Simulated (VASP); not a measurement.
A run of VASP 6.6.1:

File INCAR:

```
ALGO = Normal
EDIFF = 1E-6
ENCUT = 520
GGA = PE
ISIF = 2
ISMEAR = 0
LASPH = True
LCHARG = False
LREAL = False
LWAVE = False
NBANDS = 16
NELM = 80
PREC = Accurate
SIGMA = 0.1
```

Contents of KPOINTS:

```
k-points
0
Gamma
  6 6 4
```

The input POSCAR:

```
NaPt
1.0
    2.8509691199      0.0000000000      0.0000000000
   -1.4254845600      2.4690116833      0.0000000000
    0.0000000000      0.0000000000      4.8898320008
Na Pt
1 1
Direct
    0.6666666700      0.3333333300      0.5000000000
    0.3333333300      0.6666666700      0.0000000000
```

Potentials or basis: VASP PAW PBE potentials, release 64 (Na_pv, Pt).

Run with:

```sh
$ cat potpaw_PBE.64/Na_pv/POTCAR potpaw_PBE.64/Pt/POTCAR > POTCAR
$ mpirun -np 1 vasp_std > vasp.out
```

Hardware: 1 thread of AMD EPYC 9R14 (Zen 4), with other jobs on the host.

Q: How long does it take, and how much memory?

A: Wall time 6.5 s on 1 thread of AMD EPYC 9R14 (Zen 4) (shared host), peak memory 0.13 GiB. Counts: scf iterations 11, k points 21.
